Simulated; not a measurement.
**An elastic constant from a strain scan in GaN**

Method: DFT PBE, scalar-relativistic, plane waves, PAW. Cutoff 420 eV, Γ-centred 14×14×14 k-points, Gaussian smearing of 0.05 eV. No spin polarisation. Energies are free energies at this smearing, counted from the undisturbed cell; pressure is positive in compression.

The undisturbed cell (as given, not relaxed at this level; it stands at -0.3 GPa; this rock-salt form isn't the usual structure):

```
Ga N
1.0
     0.00000    2.13524    2.13524
     2.13524    0.00000    2.13524
     2.13524    2.13524    0.00000
Ga N
1 1
Direct
  0.00000 0.00000 0.00000
  0.50000 0.50000 0.50000
```

The cell is strained by ε times the Voigt pattern (0, 0, 0, 1, 0, 0) (xx, yy, zz, yz, xz, xy; engineering shear) with fractional coordinates fixed. The cell holds 2 atoms in V0 = 19.47 Å³. The stress column is τ = (1/V0) dE/dε, got from the stress tensor σ (compression positive) at each point as −det(1 + εP) σ : P(1 + εP)⁻¹, with P the pattern as a tensor.

| ε | ΔE (meV/atom) | τ (GPa) |
| --- | --- | --- |
| -0.0525 | 17.154 | -10.763 |
| -0.0450 | 12.605 | -9.228 |
| -0.0375 | 8.753 | -7.687 |
| -0.0300 | 5.593 | -6.147 |
| -0.0150 | 1.400 | -3.071 |
| 0.0000 | 0.000 | 0.000 |
| 0.0150 | 1.400 | 3.071 |
| 0.0300 | 5.593 | 6.147 |
| 0.0375 | 8.753 | 7.687 |
| 0.0450 | 12.605 | 9.228 |
| 0.0525 | 17.154 | 10.763 |
| 0.0600 | ? | ? |

Task: Which combination of elastic constants does this scan measure, and how large is it?

Result: For small ε, τ = τ0 + Kε with K = pᵀCp, which for this pattern is C44 in the cubic axes. The parabola through τ at ε = -0.0150, 0 and 0.0150 has slope K = 205 GPa at zero. The energies per cell, E = NΔE, of the same two points give K = 2[E(ε₊)/ε₊ − E(ε₋)/ε₋]/[(ε₊ − ε₋)V0] = 205 GPa, in agreement.

Task: Predict the withheld row at ε = 0.0600 from the harmonic law, and compare.

Result: ΔE = V0(τ0 ε + Kε²/2)/N = 22.394 meV/atom and τ = 12.29 GPa. The calculation gives 22.407 meV/atom and 12.28 GPa, a miss of 0.1 % of the harmonic energy, so the harmonic law still holds here.

The gap closes along the scan, which can put kinks into the curve.

Cost: 7 of the runs behind this (PBE single point; inputs of 2 atoms) took 2.2 to 8.4 s of wall time each (median 6.8 s), on one thread (processor not recorded). The program was a development build.
